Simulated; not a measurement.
The system is NaNiO2.

```
Ni Na O
1.0
     2.66500   -1.43000    0.00000
     2.66500    1.43000    0.00000
    -1.95766    0.00000    5.23600
Ni Na O
1 1 2
Direct
  0.00000 0.00000 0.00000
  0.50000 0.50000 0.50000
  0.72200 0.72200 0.20500
  0.27800 0.27800 0.79500
```

| Item | Value |
| --- | --- |
| Program | unnamed code |
| Task | relaxation of cell and atoms |
| Functional | PBEsol |
| Dispersion | D3(BJ) |
| Potentials or basis | built-in PAW |
| Cutoff | 420 eV (not typed: the program's choice for these potentials) |
| k mesh | 11 × 11 × 5 |
| Occupations | fermi-dirac, width 0.05 eV |
| Spin | collinear spin, ferromagnetic start |
| Starting moments | [1.0, 0.0, 0.0, 0.0] μB |

At the start: volume 9.98 Å³/atom.

Task: Where does the relaxation end?

Result: It ends after 11 steps and the volume is 9.50 Å³/atom (-4.8 %); space group C2/m (No. 12, to 0.05 Å); moment 1.00 μB per cell.

Step by step:
```
step  energy change (eV)  largest force (eV/Å)  volume (Å³)
   1              0.0000                1.2304        39.91
   2             -0.1021                0.6306        39.01
   3             -0.1404                0.0706        37.88
   4             -0.1405                0.0247        38.03
   5             -0.1403                0.0091        38.11
   6             -0.1405                0.0037        38.08
   7             -0.1406                0.0008        38.06
   8             -0.1342                0.0006        38.06
   9             -0.1346                0.0003        37.99
  10             -0.1347                0.0003        37.98
  11             -0.1343                0.0003        37.98
```

Final structure:
```cif
data_structure
_symmetry_space_group_name_H-M 'P 1'
_symmetry_Int_Tables_number 1
_cell_length_a 2.9943
_cell_length_b 2.9943
_cell_length_c 5.4419
_cell_angle_alpha 107.990
_cell_angle_beta 107.990
_cell_angle_gamma 56.209
_cell_volume 37.98
loop_
_atom_site_label
_atom_site_type_symbol
_atom_site_fract_x
_atom_site_fract_y
_atom_site_fract_z
_atom_site_occupancy
Ni1 Ni 0.00000 0.00000 0.00000 1
Na1 Na 0.50000 0.50000 0.50000 1
O1 O 0.71606 0.71606 0.19503 1
O2 O 0.28394 0.28394 0.80497 1
```

Caveat: the plane-wave basis is chosen anew once the cell has moved, so the energies of steps on either side of that aren't comparable; the pressure holds a Pulay correction of +0.7 GPa for the finite cutoff; a cell with one magnetic atom can't hold antiferromagnetic order, which such compounds often take; the PAW data sets come from PBE, with cores solved anew for the run's functional, which leaves a small shift of forces and pressure.

Time and hardware: the PBEsol+D3(BJ) cell relaxation behind this (4 atoms in its input) took 29 s on 2 threads of AMD EPYC 9R45 (Zen 5), with a peak memory of 0.6 GiB. Command: `dft run input.yaml --threads 2 --pin off --max-ram 5632MiB --backend cpu --events-out ev --progress --plain --runs-dir out`. The host was shared, and the program was a development build.
